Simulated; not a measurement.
Input and command of a calculation (plane waves; scalar-relativistic PAW potentials unless the input names others):

```yaml
crystal:
  lattice:
    - [0.0, 2.796633328, 2.796633328]
    - [2.796633328, 0.0, 2.796633328]
    - [2.796633328, 2.796633328, 0.0]
  atoms:
    - { symbol: Al, position: [0.0, 0.0, 0.0] }
    - { symbol: As, position: [0.75, 0.75, 0.75] }
basis:
  ecutwfc: 420
kpoints:
  mp_grid: { grid: [1, 1, 1] }
hamiltonian:
  xc: pbesol
scf:
  occupations: { method: gaussian, width: 0.02 }
  max_iter: 75
output:
  forces: true
  eigenvalues: true
  stress: true
```

```bash
dft run input.yaml --threads 1 --pin off --max-ram 1331MiB --backend cpu --events-out ev --progress --plain --runs-dir out
```

Abridged log:
```
Pseudopotentials: kind: paw
Pseudopotential: Al, paw, valence charge 3, recommended cutoff 420 eV (normal)
Pseudopotential: As, paw, valence charge 15, recommended cutoff 420 eV (normal)
Functional definition: PBEsol
Crystal: 2 atoms, lattice volume = 43.746 Å³
Basis set: ecut = 420 eV, 869 PW (Γ), exchange–correlation on 54×54×54 points (8 copies of the dense FFT grid, shifted against one another)
Bands: 13, of which v1, the nominal top of the filled ones, is band 9 counted from 1 (8 counted from 0)
Symmetry: 24 space group operations
Space group: F-43m (ITA 216), of the structure as read, at distance tolerance 3.5e-5 Å
k-points: 1
Initial density: superposition of atomic densities (neutral atoms: chi_scale 0, normalization atom), corrected by the library's trained network
Initial wavefunctions: pseudopotential atomic-orbital guess
Functional: x = pbesol(κ = 0.804, μ = 0.12345679), c = pbesol(β = 0.046)
SCF iter   1: F=—  HF=-5324.401769 eV  |F-HF|=—  |Δ(HF+E_count)|=         —  Δρ=6.07e-2  dr2=2.75e0  ethr=1.77e-3  ⟨swp⟩=5.0  Hψ=72  notcnv=0
SCF iter   2: F=—  HF=-5323.621626 eV  |F-HF|=—  |Δ(HF+E_count)|=   7.80e-1  Δρ=2.54e-2  dr2=1.81e-1  ethr=1.77e-3  ⟨swp⟩=3.0  Hψ=37  notcnv=0
SCF iter   3: F=—  HF=-5323.625712 eV  |F-HF|=—  |Δ(HF+E_count)|=   4.09e-3  Δρ=1.07e-2  dr2=3.78e-2  ethr=1.01e-3  ⟨swp⟩=2.0  Hψ=26  notcnv=0
SCF iter   4: F=—  HF=-5323.647063 eV  |F-HF|=—  |Δ(HF+E_count)|=   2.14e-2  Δρ=2.07e-3  dr2=1.03e-3  ethr=2.10e-4  ⟨swp⟩=2.0  Hψ=21  notcnv=0
SCF iter   5: F=—  HF=-5323.648716 eV  |F-HF|=—  |Δ(HF+E_count)|=   1.65e-3  Δρ=4.29e-4  dr2=4.60e-5  ethr=5.70e-6  ⟨swp⟩=2.0  Hψ=21  notcnv=0
SCF iter   6: F=—  HF=-5323.648793 eV  |F-HF|=—  |Δ(HF+E_count)|=   7.68e-5  Δρ=4.67e-5  dr2=3.82e-7  ethr=2.56e-7  ⟨swp⟩=2.0  Hψ=21  notcnv=0
SCF iter   7: F=-5323.648794 eV  HF=-5323.648794 eV  |F-HF|=1.28e-8  |Δ(HF+E_count)|=   1.17e-6  Δρ=6.71e-6  dr2=2.79e-8  ethr=5.56e-10  ⟨swp⟩=5.0  Hψ=58  notcnv=0
SCF 1 converged in 7 iterations: F = -5323.648794 eV  dr2 = 2.79e-8
SCF converged after 7 iterations
Free energy (F): -5323.648794 eV
Harris-Foulkes:  -5323.648794 eV  (|F-HF|=1.28e-8)
Internal energy: -5323.648794 eV  (E = F + TS)
E sigma→0 (E₀):  -5323.648794 eV
Fermi energy:    8.906290 eV
--- Forces (eV/Å), atoms counted from 1 ---
  atom   1  Al     0.00000000     0.00000000     0.00000000
  atom   2  As     0.00000000     0.00000000     0.00000000
--- Stress (GPa, compression-positive) ---
       34.289022       0.000000       0.000000
        0.000000      34.289022       0.000000
        0.000000       0.000000      34.289022
  P = ⅓ Tr σ = 34.2890 GPa (342.890 kbar)
```

**Question.** What should be changed?

**Answer.** The fault is one k-point for a small cell (kpoints.mp_grid.grid: [8, 8, 8] → [1, 1, 1], the first being the value of the sound run). Setting it back cures it. The run converged all the same, with an energy at zero smearing 7.4 eV/atom above the reference's, pressure 34.29 GPa, largest force 0.000 eV/Å, gap on the mesh 2.10 eV, so convergence alone doesn't show that an input is right. A reference run from the same start on usual settings converged with pressure 3.43 GPa, largest force 0.000 eV/Å, gap on the mesh 1.27 eV.

Of two timed runs behind this (inputs of 2 atoms), the shorter took 3.1 s of wall time and the longer 10 s, on one thread (processor not recorded). Of these: PBEsol single point, 10 s. The program was a development build.
